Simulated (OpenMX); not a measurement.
LuN:

```
Lu N
1.0
     0.00000    2.38300    2.38300
     2.38300    0.00000    2.38300
     2.38300    2.38300    0.00000
Lu N
1 1
Direct
  0.00000 0.00000 0.00000
  0.50000 0.50000 0.50000
```

| Property | Result |
| --- | --- |
| Program | OpenMX 3.8.5 |
| Task | single point |
| Functional | PBE |
| Potentials or basis | OpenMX 2013 PBE set, Lu8.0-s3p2d2f1, N6.0-s2p2d1, grid cutoff 400 Ry |
| k mesh | 11 × 11 × 11 |
| Occupations | fermi-dirac, width 0.05 eV |
| Spin | no spin polarisation |

On this cell: pressure 0.7 GPa; largest force zero by symmetry; band gap on the k mesh 0.27 eV, indirect (least direct gap 0.82 eV).

The same run follows on a disturbed copy (atoms moved at random, drawn with an rms of 0.05 Å):

```
Lu N
1.0
     0.00000    2.38300    2.38300
     2.38300    0.00000    2.38300
     2.38300    2.38300    0.00000
Lu N
1 1
Direct
  0.98868 0.99283 0.00658
  0.50638 0.50936 0.48642
```

Question: What does the disturbed cell give?

Answer: The energy moves by +5.3 meV/atom; pressure 1.0 GPa; largest force 0.274 eV/Å; band gap on the k mesh 0.33 eV, indirect (least direct gap 0.83 eV).

Forces on the atoms (eV/Å):
```
Lu  -0.029 -0.021  0.272
N    0.032  0.023 -0.261
```

Caveats: spin-orbit coupling is left out, which moves the levels of the heavy elements; an odd mesh through Γ misses points on the zone boundary, where band edges often lie; the basis of atomic orbitals isn't converged, which shifts pressures, moduli and gaps.

Of two timed runs behind this (PBE single point; inputs of 2 atoms), the shorter took 3.1 min of wall time and the longer 3.2 min, on one thread of Arm Neoverse V1. Launch command: `openmx LuN.dat -nt 1 > LuN.std`. The hosts were shared with other jobs, which can slow a run.
